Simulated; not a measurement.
TlBiSe2 as one 4-atom ordering (R-3m) on the rocksalt lattice, relaxed with r2SCAN, was run in a PAW code under altered settings. All numbers are computed, without spin polarisation but where a row says otherwise.

```yaml
crystal:
  lattice:
    - [2.13916, 1.23504, 7.60532]
    - [-2.13916, 1.23504, 7.60532]
    - [0.00000, -2.47008, 7.60532]
  atoms:
    - { symbol: Tl, position: [0.00000, 0.00000, 0.00000] }
    - { symbol: Bi, position: [0.50000, 0.50000, 0.50000] }
    - { symbol: Se, position: [0.23884, 0.23884, 0.23884] }
    - { symbol: Se, position: [0.76116, 0.76116, 0.76116] }
```

The base run's other keys:
```yaml
kpoints:
  mp_grid: { grid: [4, 4, 4] }
hamiltonian:
  xc: hse06
scf:
  occupations: { method: fixed }
  n_extra_bands: 5
```

It takes 18 iterations with 2347 plane waves at 420 eV and 13 k points, and leaves a mean stress of -0.35 GPa. The gap over this mesh is 0.577 eV.

Outcomes, with energy and stress as changes against the base:
```csv
setting,outcome,ΔF (meV/atom),Δ mean stress (GPa),gap on the mesh (eV),iterations
scf.exx.max_outer_iter: 1,refused,–,–,–,–
"PBE hybrid, exx coeff 0.1, omega 0.5 1/Å",converged,–,+0.9,0.270,15
hamiltonian.dispersion: rvv10,refused,–,–,–,–
"kpoints.mp_grid.grid: [1, 1, 8]","converged, warned",+618,+4.2,0.662,20
```
A dash marks a value that wasn't obtained or can't be compared. Stress is positive in compression. Its mean hides that meshes of lower symmetry stress the axes unequally.

- scf.exx.max_outer_iter: 1. It is rejected at once. Error: invalid value for `scf.exx.max_outer_iter`: an exchange loop that starts behind the semilocal warm-up accepts no state before cycle 2, and this deck runs one: type 2 or more, or drop the key
- PBE hybrid, exx coeff 0.1, omega 0.5 1/Å. That is 10 % exact exchange, screened with ω = 0.5 1/Å, against HSE06's 25 % screened at 0.208 1/Å. The mean stress moves by +0.9 GPa and the gap on the mesh by -0.306 eV (to 0.270). Totals of different functionals aren't comparable.
- hamiltonian.dispersion: rvv10. The input is refused before any iteration. Error: inconsistent input (hamiltonian.dispersion, hamiltonian.xc): `dispersion: rvv10` has no transferable b for PBE exchange — Sabatini et al. (2013) fitted b=6.3 to rPW86, and the PBE refits of Peng & Perdew (2017) are task-dependent (b=6.6 S22 / b=10.0 layered). Use `xc: {exchange: rpw86, correlation […]
- kpoints.mp_grid.grid: [1, 1, 8]. The free energy moves by +618 meV an atom, the mean stress by +4.2 GPa (single components by up to 14.9) and the gap on the mesh by +0.085 eV (to 0.662). The mesh breaks the crystal's symmetry, so the stress, and any force that symmetry no longer fixes, lose it too. The mesh is too coarse. Warned: symmetry narrowed by mesh.

Spin-orbit coupling is left out; in compounds of Pb, Bi, Tl or Hg it can lower a gap by up to about 1 eV, split its edges or invert the bands.

The stress of a hybrid is loosely converged in these runs.

The meshes of the hybrids are coarse, so their gaps aren't converged to the digits shown.
